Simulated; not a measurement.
GaAs: do energies and stresses tell the same story?

These are results of DFT r2SCAN, scalar-relativistic, plane waves, PAW, not measurements.

Cutoff 500 eV; k points 12×12×4 on the computed 4-atom cell (Γ-centred); Gaussian smearing, width 0.02 eV; no spin polarisation.

Relaxed cell: P6_3mc, a = 3.993 Å, b = 3.993 Å, c = 6.588 Å, α = 90.00°, β = 90.00°, γ = 120.00°, 4 atoms in the primitive cell. This wurtzite form isn't the usual stable structure of the compound.

Energies at zero smearing and pressures from the stress tensor, at volumes with shape and atoms relaxed:
```csv
V (Å³/atom),E − E(first) (meV/atom),P (GPa)
21.382,0.00,5.13
22.064,-15.78,2.35
22.747,-20.66,0.00
23.429,-16.31,-1.99
24.111,-4.16,-3.66
```

Task: Check P = −dE/dV between neighbouring volumes, and get the bulk modulus from the pressures alone.

Result: With 1 eV/Å³ = 160.2 GPa:
| middle V (Å³/atom) | −ΔE/ΔV (GPa) | mean P (GPa) |
| --- | --- | --- |
| 21.723 | 3.705 | 3.743 |
| 22.405 | 1.145 | 1.177 |
| 23.088 | -1.022 | -0.994 |
| 23.770 | -2.852 | -2.827 |

The two differ by 0.04 GPa at most. The mean of two end pressures misses the average over a step by about ΔV² P″/12, up to 0.04 GPa here; with that taken off 0.00 GPa remains. Around V = 22.747 Å³/atom, the two neighbours give B = −V ΔP/ΔV = 22.747 × 4.34 / 1.365 = 72.4 GPa, against B0 = 72.0 GPa from the Birch–Murnaghan fit of the energies.

Wall times with 4 atoms in the input, where recorded: r2SCAN fixed-volume relaxation (7 runs), 37 to 98 s each; r2SCAN cell relaxation, 97 s; r2SCAN single point, 2.8 min. They ran on one thread of Intel Xeon Platinum 8259CL (Skylake/Cascade Lake) or Intel Xeon Platinum 8581C (Emerald Rapids). This isn't a like-for-like benchmark. The hosts were shared, so the times are rough. The program was a development build.
